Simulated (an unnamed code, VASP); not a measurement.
## One calculation of MoSe2, two programs

File INCAR:

```
SYSTEM = MoSe2
ALGO = Normal
EDIFF = 1E-6
ENCUT = 600
GGA = PE
ISIF = 2
ISMEAR = -1
LASPH = .TRUE.
LCHARG = .FALSE.
LMAXMIX = 4
LREAL = .FALSE.
LWAVE = .FALSE.
NELM = 80
PREC = Accurate
SIGMA = 0.05
```

The input KPOINTS:

```
k-points
0
G
  9 9 2
  0 0 0
```

POSCAR

```
MoSe2
1.0
    3.2880000000      0.0000000000      0.0000000000
   -1.6440000000      2.8474915276      0.0000000000
    0.0000000000      0.0000000000     12.9000000000
Mo Se
2 4
Direct
    0.6666666667      0.3333333333      0.7500000000
    0.3333333333      0.6666666667      0.2500000000
    0.6666666667      0.3333333333      0.3750000000
    0.3333333333      0.6666666667      0.8750000000
    0.6666666667      0.3333333333      0.1250000000
    0.3333333333      0.6666666667      0.6250000000
```

File KPOINTS_OPT:

```
path GMKGALHA,LM,KH
10
line-mode
reciprocal
 0.0000000000  0.0000000000  0.0000000000  G
 0.5000000000  0.0000000000  0.0000000000  M

 0.5000000000  0.0000000000  0.0000000000  M
 0.3333333333  0.3333333333  0.0000000000  K

 0.3333333333  0.3333333333  0.0000000000  K
 0.0000000000  0.0000000000  0.0000000000  G

 0.0000000000  0.0000000000  0.0000000000  G
 0.0000000000  0.0000000000  0.5000000000  A

 0.0000000000  0.0000000000  0.5000000000  A
 0.5000000000  0.0000000000  0.5000000000  L

 0.5000000000  0.0000000000  0.5000000000  L
 0.3333333333  0.3333333333  0.5000000000  H

 0.3333333333  0.3333333333  0.5000000000  H
 0.0000000000  0.0000000000  0.5000000000  A

 0.5000000000  0.0000000000  0.5000000000  L
 0.5000000000  0.0000000000  0.0000000000  M

 0.3333333333  0.3333333333  0.0000000000  K
 0.3333333333  0.3333333333  0.5000000000  H
```

input.yaml

```yaml
crystal:
  lattice:
    - [3.288, 0.0, 0.0]
    - [-1.644, 2.8474915276, 0.0]
    - [0.0, 0.0, 12.9]
  atoms:
    - { symbol: Mo, position: [0.6666666667, 0.3333333333, 0.75] }
    - { symbol: Mo, position: [0.3333333333, 0.6666666667, 0.25] }
    - { symbol: Se, position: [0.6666666667, 0.3333333333, 0.375] }
    - { symbol: Se, position: [0.3333333333, 0.6666666667, 0.875] }
    - { symbol: Se, position: [0.6666666667, 0.3333333333, 0.125] }
    - { symbol: Se, position: [0.3333333333, 0.6666666667, 0.625] }
hamiltonian:
  xc: pbe
  pseudopotentials: { kind: paw }
kpoints:
  mp_grid: { grid: [9, 9, 2] }
  band_path:
    path:
      - [[0.0, 0.0, 0.0], [0.5, 0.0, 0.0], [0.3333333333, 0.3333333333, 0.0], [0.0, 0.0, 0.0], [0.0, 0.0, 0.5], [0.5, 0.0, 0.5], [0.3333333333, 0.3333333333, 0.5], [0.0, 0.0, 0.5]]
      - [[0.5, 0.0, 0.5], [0.5, 0.0, 0.0]]
      - [[0.3333333333, 0.3333333333, 0.0], [0.3333333333, 0.3333333333, 0.5]]
    npoints: 14
scf:
  occupations: { method: fermi_dirac, width: 0.05 }
  n_extra_bands: 15
output:
  forces: true
  stress: true
  eigenvalues: true
  fatbands: false
```

Alike in both runs: task band structure; functional PBE; k mesh 9 × 9 × 2; occupations fermi-dirac, width 0.05 eV; no spin polarisation.

```csv
,VASP,unnamed code
version,VASP 6.6.1,unnamed code
potentials or method,"VASP PAW PBE potentials, release 64 (Mo_sv_GW, Se_GW)",unnamed-code PAW
plane-wave cutoff (eV),600,420
valence electrons in the cell,52,92
```

```csv
,VASP,unnamed code,unnamed code less VASP
gap on the k mesh at the Fermi level (eV),0.88,0.89,+0.007
least direct gap on the mesh (eV),1.38,1.38,+0.001
gap along the band path (eV),0.85,0.86,+0.010
pressure (GPa),8.1,8.0,-0.03
largest component of the traceless stress (GPa),3.69,3.62,-0.069
rms of the force components (eV/Å),0.533,0.520,-0.0131
```

Atom by atom the forces differ by 0.013 eV/Å (rms over components). With one functional, cell and mesh, what is left measures potentials, basis and numerics. The two sets of potentials don't hold the same shells in valence.

Caveats: the cell's inner coordinates are idealised or old, which leaves forces on the atoms; this functional lacks dispersion, which binds the layers, so the pressure and a relaxed spacing across them are unreliable.

How long it took:

|  | VASP | unnamed code |
| --- | --- | --- |
| wall time | not given | 26 s |
| run on | 1 core | 2 threads |
| processor | AMD EPYC 9R45 (Zen 5) | Intel Xeon at 2.5 GHz (Skylake/Cascade Lake) |
| launch command | `mpirun -np 1 vasp_std > vasp.out` | `dft run input.yaml --threads 2 --pin off --max-ram 5632MiB --backend cpu --events-out ev --progress --plain --runs-dir out` |

Each run was timed once on a shared host, so it is rough. A run may also have computed things that aren't shown. The unnamed code was a development build. These times show the scale of the cost.
